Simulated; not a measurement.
**EuNi2Ge2: the effect of functional**

EuNi2Ge2:

```
Eu Ge Ni
1.0
    -2.05315    2.05315    5.02463
     2.05315   -2.05315    5.02463
     2.05315    2.05315   -5.02463
Eu Ge Ni
1 2 2
Direct
  0.00000 0.00000 0.00000
  0.36473 0.36473 0.00000
  0.63527 0.63527 0.00000
  0.75000 0.25000 0.50000
  0.25000 0.75000 0.50000
```

The cell is a database's computed one.

Alike in all runs:

```yaml
Program: an electronic-structure code
Task: band structure
Potentials_or_basis: all-electron LAPW, scalar-relativistic
Cutoff: 325 eV (chosen from the basis error)
Basis_error_allowed: 0.002 eV/atom
k_mesh: 9 × 9 × 9
Occupations: fermi-dirac, width 0.05 eV
Spin: collinear spin, ferromagnetic start
Starting_moments: "[7.0, 0.0, 0.0, 1.0, 1.0] μB"
```

```csv
functional,pressure (GPa),moment (μB)
PBEsol,?,?
LDA,-6.8,6.86
r2SCAN,-0.3,7.03
```

Task: What does the run with functional PBEsol give?

Result: Pressure -3.1 GPa; moment 6.87 μB.

Caveats: an open f shell can end in a state above the lowest.

Wall-clock times with 5 atoms in the input: PBEsol band structure, 69 s; LDA band structure, 72 s; r2SCAN band structure, 1.8 min. They ran on 4 threads of Intel Xeon 6975P-C (Granite Rapids). The times give a sense of scale, and aren't a controlled comparison. The hosts were shared, and the program was a development build.
